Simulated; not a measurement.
Crystal: BaF2.

```xyz
6
Lattice="4.4554 0.0000 0.0000 -2.2277 3.8585 0.0000 0.0000 0.0000 6.2167" Properties=species:S:1:pos:R:3 pbc="T T T"
Ba    2.2277    1.2862    4.6625
Ba    0.0000    2.5723    1.5542
F     0.0000    2.5723    4.6625
F     2.2277    1.2862    1.5542
F     0.0000    0.0000    0.0000
F     0.0000    0.0000    3.1083
```

The cell comes from a database or a generator and needn't be the stable form of this composition.

Program: an electronic-structure code. Alike in all runs: task band structure; potentials or basis built-in PAW; no spin polarisation; cell as given; k mesh 6 × 6 × 4; smearing fixed. Hardware: 2 threads of AMD EPYC 7R13 Processor (Zen 3) (shared host).

Task: Order these runs on this cell by their wall time, lowest first.
A. level PBE0; cutoff (eV) 420; level pbe0
B. level LDA; cutoff (eV) 420; level lda
C. level r2SCAN; cutoff (eV) 500; level r2scan

Result: B (1.9 s), C (4.4 s), A (63 s).

Not every run made on this cell is shown here.
